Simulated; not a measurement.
A series in volume per atom on NbRu

All results are calculated. Periodic Kohn-Sham DFT of a crystal at fixed atoms; pressure and stress are positive in compression; the energy is the free energy less that of spherical unpolarised free atoms; site moments are those in the method's own spheres, positive along +z.

Cell of the first row (space group P4/mmm, No. 123):
```
CELL_PARAMETERS angstrom
2.93880 0.00000 0.00000
0.00000 2.93880 0.00000
0.00000 0.00000 3.31100
ATOMIC_POSITIONS crystal
Nb 0.00000 0.00000 0.00000
Ru 0.50000 0.50000 0.50000
```

Settings of every row: method all-electron PAW; functional PBEsol; relativity scalar; k mesh 11x11x10; filling fermi-dirac; smearing width 0.05 eV; nucleus gaussian.

Atom start moment: 0 on all atoms.

| row | volume per atom (Å³) | pressure (GPa) |
| --- | --- | --- |
| 1 | 14.297 | ? |
| 2 | 14.602 | 16.726 |
| 3 | 14.906 | 10.348 |
| 4 | 15.058 | 7.397 |
| 5 | 15.21 | 4.594 |
| 6 | 15.362 | 1.932 |
| 7 | 15.514 | -0.595 |
| 8 | 15.818 | -5.275 |
| 9 | 16.123 | -9.494 |

Question: what pressure should row 1 give?

Worked fit of pressure. Take u = (V_r/V)^(2/3) − 1 with V_r = 15.286 Å³ an atom, which is twice the finite (Eulerian) strain; such expansions in the strain, on which the Birch-Murnaghan equation of state is built, carry the rest volume and the bulk modulus. The shown rows have u = 0.03099, 0.01692, 0.01007, 0.00333, -0.0033, -0.00982, -0.02255, -0.03492. Least squares give pressure = 3.2451 + 401.631 × u + 1066.18 × u² + 346 × u³ GPa; a parabola predicts inner rows, each left out in turn, worse (root mean square 0.0034 against 0.0017 GPa). The rows lie off it by 0.000, 0.000, -0.001, 0.000, 0.001, 0.001, -0.002, 0.000. The pressure vanishes at u = -0.0083, or V = 15.48 Å³ an atom, and there the bulk modulus at fixed shape and fractions is B = −V dP/dV = (2/3)(1 + u) dP/du = 254 GPa. Letting shape and atoms relax would as a rule lower it, by much in layered, chain or molecular crystals. The withheld row has u = 0.0456, so the fit gives 3.2451 + 401.631 × (0.0456) + 1066.18 × (0.0456)² + 346 × (0.0456)³ = 23.809 GPa.

The calculation gave 23.797 GPa. The fit lies 0.012 GPa (0.036 % of the column's range) above it; its largest miss of a shown row is 0.002 GPa. This row lies beyond the range of the fit.

Run times: 9 timed runs behind this (inputs of 2 atoms) took 12 to 22 s of wall time each (median 16 s), on one thread of Arm Neoverse V1 or Intel Xeon 6975P-C (Granite Rapids). Launch command: `dft run input.yaml --threads 1 --pin off --max-ram 3072MiB --backend cpu --events-out ev --progress --plain --runs-dir out`. The hosts were shared, and the program was a development build.
